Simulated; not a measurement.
# W (Fm-3m): settings compared, part 2 of 2

Earlier steps stand in the parts before.

**3. Single point, LC-wPBE+D4 (volume scaled by 0.88)**

input.yaml

```yaml
crystal:
  lattice: { a: 3.89063292, b: 3.89063292, c: 3.89063292, alpha: 90.0, beta: 90.0, gamma: 90.0 }
  space_group: 225
  reduce_to_primitive: true
  atoms:
    - { symbol: W, wyckoff: "4a", position: [0.0, 0.0, 0.0] }
hamiltonian:
  xc: lc_wpbe
  pseudopotentials: { kind: nc }
  dispersion: d4
kpoints:
  mp_grid: { grid: [7, 7, 7] }
scf:
  occupations: { method: gaussian, width: 0.15 }
output:
  forces: true
  stress: true
  eigenvalues: true
  write_density: true
  write_potential: true
  elf: true
  volumetric_format: npy
```

Potentials or basis: PseudoDojo standard (PBE files).

Command:

```console
dft run input.yaml --threads 1 --pin off --max-ram 2560MiB --backend cpu --events-out ev --progress --plain --runs-dir out
```

Output:

```text
Warning: the engine holds no damping parameters fitted to this dispersion correction and functional, so the run takes those fitted to pbe0 (hamiltonian.dispersion, under Limitations)
Warning: output.stress: scf.convergence.dr2_threshold = 1e-7 eV (the SCF's general default) is looser than the 1e-10 eV advised for a printed stress (1e-10 eV for each atom of the cell: 1). What an SCF threshold leaves in a stress goes as its square root, and in the free energy as the threshold itself, and one threshold admits the most on a small cell: of the crystals measured, under no hybrid functional and no lock of the moments, on runs that ended without the residual-converged pass, on stresses that held no estimate of that error, the worst erred by over 100 MPa in a component at 1e-7 eV an atom and by under 5 at 1e-10. Set scf.convergence.dr2_threshold to 1e-10 eV or tighter. The threshold is an SCF's pass mark: one that does not reach it within its budget of iterations ends unconverged, or closes short of it on a stop that the run arms, and scf.convergence.dr2_threshold's page says what that costs each kind of run
Warning: output.stress: scf.exx.energy_threshold = 1e-6 eV is looser than the 1e-8 eV advised for a stress under a hybrid functional (1e-8 eV for each atom of the cell: 1). Every SCF of the exchange loop can meet its threshold on dr2 while the loop round them stops early: no threshold on dr2 bounds what that leaves in the stress. Set scf.exx.energy_threshold to 1e-8 eV or tighter. The threshold is the loop's pass mark: a loop that does not reach it within its budget of cycles ends unconverged, and scf.exx.energy_threshold's page has the law
Warning: RAYON_NUM_THREADS=1 ignored (pool sized by the plan → 1); use --threads N
crystal.space_group: 225 is read as Fm-3m: the typed cell holds W4 (W 4a). Least distances (Å): W–W 2.751
Engine: dft, aarch64-unknown-linux-gnu
Pseudopotentials: kind: nc
Pseudopotential: W, nc, valence charge 14, recommended cutoff 1006.821291 eV (normal), W.nc.paw (PseudoDojo's, or run here from an input of PseudoDojo's: the run reads no file of this project's for it)
Functional definition: LC-wPBE
  parameter omega = 0.4/bohr
  exchange = pbe_x_sr(omega) + exact_x_lr(omega)
  correlation = pbe_c
Crystal: 1 atoms, lattice volume = 14.723 Å³
Basis set: ecut = 1006.821291 eV, 1067 PW (Γ), exchange–correlation on 60×60×60 points (8 copies of the dense FFT grid, shifted against one another)
Bands: 11, of which v1, the nominal top of the filled ones, is band 7 counted from 1 (6 counted from 0)
Symmetry: 48 space group operations
Space group: Fm-3m (ITA 225), of the structure as read, at distance tolerance 2.5e-5 Å
k-points: 20 of 343
Non-local potential: W, projectors of the file, l = 0: 2, l = 1: 2, l = 2: 2, l = 3: 2
Initial density: superposition of atomic densities (chi_scale 0.1, normalization cell)
Initial wavefunctions: pseudopotential atomic-orbital guess
[... 56 lines left out ...]
hybrid outer 4: dexx = +3.214e-5 eV, tail = 3.82e-6 eV, Δε = 2.39e-2 eV (about 1.68e-3 eV left of the loop's levels)
Exchange kernel: α = 0.0000 at short range, 1.0000 at long range (ω = 0.7559 Å⁻¹), several ranges, Wigner–Seitz truncation, v(0) = 10124.9421 eV·Å³, q-mesh 7×7×7, nearest image of the exchange supercell L = 19.26 Å, pair-density grid 24×24×24 (the finest that the files' search goes to), exact exchange by density-matrix convolution
Frozen-core exchange: scaled_semilocal
SCF iter   1: F=—  HF=-2017.629411 eV  |F-HF|=—  |Δ(HF+E_count)|=         —  Δρ=7.04e-6  dr2=5.73e-9  ethr=9.52e-10  ⟨swp⟩=2.9  Hψ=458  notcnv=0
preconditioner: auto → none  [insulator: Δε(μ)=2.022 eV  Ē_g=15.955 eV  σ=0.150 eV  W_gap=0.94  n_scr=0 (ndim 8)  ℏωp=23.7 eV  f_vac=0.000  D(μ)=0.11/eV (n_scr^D=0)]
SCF iter   2: F=-2017.629411 eV  HF=-2017.629411 eV  |F-HF|=5.57e-10  |Δ(HF+E_count)|=  5.33e-10  Δρ=3.57e-6  dr2=1.07e-9  ethr=3.71e-11  ⟨swp⟩=2.2  Hψ=367  notcnv=0  defer=1
SCF 6 converged in 2 iterations: F = -2017.629411 eV  dr2 = 1.07e-9
  Residual-converged pass: ⟨swp⟩=3.4  Hψ=502  notcnv=0  max |occ|·‖R‖ = 2.4e-6 eV (tolerance 2.4e-6 eV)  dr2=1.08e-9  max |Δocc| = 8.2e-15
hybrid outer 5: dexx = +2.217e-9 eV, tail = 2.16e-9 eV, Δε = 1.35e-4 eV (about 9.91e-5 eV left of the loop's levels), ΔF = 1.31e-31 eV/Å (tail inf)
hybrid SCF converged: 5 outer / 22 inner (+6 warm-up), last move |dexx| = 2.22e-9 eV, tail = 2.16e-9 eV
Stability not checked: this state was not tested for a lower state beside it, because the functional holds exact exchange (a hybrid, or Hartree-Fock), whose exchange loop this test does not read (fock_operator; see scf.lower_state_search)
Free energy (F): -2017.629411 eV
Frozen-core exchange: scaled_semilocal
Harris-Foulkes:  -2017.629411 eV  (|F-HF|=5.57e-10)
Internal energy: -2017.628194 eV  (E = F + TS)
E sigma→0 (E₀):  -2017.628802 eV
Entropy (-TS):   -0.001217 eV (-1.217 meV/atom)
Fermi energy:    22.927896 eV
--- Per-component energies (eV) ---
  E_band       = -126.055835
  E_kinetic    = 553.707263
  E_local      = -1046.317940  (includes V_loc(G=0)·N_el)
  E_nonlocal   = 344.151774
  E_hartree    = 200.340278
  E_xc         = -334.207640
  E_vxc        = -235.110490  (∫ρ·V_xc dr)
  E_exx        = -71.583774  (= α·E_x^exact, valence–valence)
  E_ewald      = -1662.968005
  E_disp       = -0.750150  (pairwise vdW)
  E_smearing   = -0.001217  (= −TS)
  E_closure    = 0.000000  (closes the sum)
  Σ components = -2017.629411   (vs F -2017.629411, Δ=2.27e-13)
--- Forces (eV/Å), atoms counted from 1 ---
  atom   1  W      0.00000000     0.00000000     0.00000000
  max |Σ_I F_I| component: 1.46e-31 eV/Å
--- Stress (GPa, compression-positive) ---
       25.208448       0.000000       0.000000
        0.000000      25.208448      -0.000000
        0.000000      -0.000000      25.208448
  P = ⅓ Tr σ = 25.2084 GPa (252.084 kbar)
--- Band table (eV; the first three rows and the last of 20) ---
  k-point 0: bands = ["-56.4162", "-18.8957", "-18.8957", "-18.8957", "8.5304", "21.4327", "21.4327", "21.4327", "30.2948", "30.2948", "39.7002"]
  k-point 1: bands = ["-56.3812", "-19.3450", "-18.9469", "-18.9469", "9.7653", "20.2702", "22.4401", "22.4401", "29.6526", "29.6526", "41.7512"]
  k-point 2: bands = ["-56.3013", "-20.2685", "-19.0501", "-19.0501", "12.1787", "19.1224", "22.7652", "22.7652", "30.3981", "30.3981", "39.8447"]
  k-point 19: bands = ["-56.1680", "-20.3406", "-20.2189", "-19.5519", "15.8708", "17.0213", "19.2890", "28.5325", "33.0670", "37.0287", "40.2247"]
```

rho_z.tsv:

```text
# z_ang	rho[e/angstrom^3]
# format = dft-planar-average/11
# lattice	0.000000000	1.945316460	1.945316460
# lattice	1.945316460	0.000000000	1.945316460
# lattice	1.945316460	1.945316460	0.000000000
# sites	1
# site	74	0.000000000	0.000000000	0.000000000
0.000000	1.567462e0
0.091703	1.564067e0
0.183406	1.550324e0
0.275109	1.515606e0
0.366812	1.445031e0
0.458515	1.328082e0
[... 22 lines left out ...]
2.567687	1.550324e0
2.659390	1.564067e0
```

v_z.tsv:

```text
# z_ang	v_es[eV]	v_tot[eV]
# format = dft-planar-average/11
# xc	lc_wpbe
# density_cutoff_ev	4027.285164
# datasets	W=:simpson_from_first_knot
# lattice	0.000000000	1.945316460	1.945316460
# lattice	1.945316460	0.000000000	1.945316460
# lattice	1.945316460	1.945316460	0.000000000
# sites	1
# site	74	0.000000000	0.000000000	0.000000000
0.000000	-2.523418e1	-3.831049e1
0.091703	-2.416722e1	-3.714924e1
0.183406	-2.110443e1	-3.380993e1
0.275109	-1.643670e1	-2.870174e1
0.366812	-1.074213e1	-2.243027e1
0.458515	-4.682925e0	-1.569028e1
[... 22 lines left out ...]
2.567687	-2.110443e1	-3.380993e1
2.659390	-2.416722e1	-3.714924e1
```

Run time: 42 s. Hardware: 1 thread of Arm Neoverse V1, shared host; peak memory 0.84 GiB.

What came out:

* Free energy: -2017.6294 eV
* Pressure: 25.2 GPa
* Band gap on the k mesh: none (metal or under the smearing width)

Caveat: the k mesh is coarse (spacing up to 0.40 Å⁻¹), so the values aren't converged, least of all with exact exchange; the potentials were made for another functional, which shifts forces and pressure; pairwise dispersion overbinds metals, which lowers pressure and volume; the dispersion damping was fitted for another functional or another form of the correction; the thresholds are loose for stress. The run has no spin-orbit coupling, so splittings on W are missing.

**4. For comparison**

An earlier run on the cell as given: functional PBE; potentials or basis built-in PAW; cutoff 420 eV (not typed: the program's choice for these potentials); k mesh 11 × 11 × 11; occupations fermi-dirac, width 0.05 eV; no spin polarisation.

- Pressure: -4.8 GPa
- Band gap on the k mesh: none (metal or under the smearing width)

**5. Summary**

```csv
level,potentials or basis,spin,cell,k mesh,cutoff (eV),smearing,other keys,mesh quality,gap on the mesh (eV),pressure (GPa)
PBEsol,built-in PAW,"non-collinear, ferromagnetic start, SOC",as given,11 × 11 × 11,420,fermi-dirac 0.05 eV,scf.eigensolver.kind = davidson,not flagged,none,-12.2
LC-wPBE+D4,PseudoDojo standard (PBE files),off,volume scaled by 0.88,7 × 7 × 7,1007,gaussian 0.15 eV,-,coarse,none,25.2
PBE,built-in PAW,off,as given,11 × 11 × 11,420,fermi-dirac 0.05 eV,-,not flagged,none,-4.8
```

Alike in all rows: task single point.

Caveats: some runs use coarse meshes; the thresholds are loose for stress (some runs); the PAW data sets come from PBE, with cores solved anew for the run's functional, which leaves a small shift of forces and pressure (some runs); the starting moments weren't kept (some runs); the potentials were made for another functional, which shifts forces and pressure (some runs); pairwise dispersion overbinds metals, which lowers pressure and volume (some runs); the dispersion damping was fitted for another functional or another form of the correction (some runs).

Absolute energies hang on the potentials; compare differences alone.
